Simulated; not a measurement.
FeI2:

```
I Fe
1.0
     4.04000    0.00000    0.00000
    -2.02000    3.49874    0.00000
     0.00000    0.00000    6.75000
I Fe
2 1
Direct
  0.66667 0.33333 0.75000
  0.33333 0.66667 0.25000
  0.00000 0.00000 0.00000
```

Base run:

- Program: an electronic-structure code
- Functional: PBEsol
- Potentials or basis: all-electron LAPW, scalar-relativistic
- Cutoff: 203 eV (chosen from the basis error)
- Basis error allowed: 0.002 eV/atom
- k mesh: 8 × 8 × 4
- Occupations: fermi-dirac, width 0.05 eV
- Spin: collinear spin, ferromagnetic start
- Starting moments: [0.0, 0.0, 3.0] μB

Its results: pressure -3.7 GPa; net moment 4.00 μB per cell; site moments I +0.18; Fe +3.51 μB; largest force 0.759 eV/Å.

Q: The run is repeated on the same cell with these changes: functional from PBEsol to r2SCAN. What comes out?

A: Pressure -0.6 GPa; net moment 4.00 μB per cell; site moments I +0.14; Fe +3.61 μB; largest force 0.534 eV/Å.

Caveats: the cell's inner coordinates are idealised or old, which leaves forces on the atoms; this functional lacks dispersion, which binds the layers, so the pressure and a relaxed spacing across them are unreliable (some runs).

Wall time of the runs with 3 atoms in the input: PBEsol band structure, 21 s; r2SCAN band structure, 4.8 min. They ran on 4 threads of Intel Xeon Platinum 8259CL (Skylake/Cascade Lake). The times give a sense of scale, and aren't a controlled comparison. The hosts were shared, and the program was a development build.
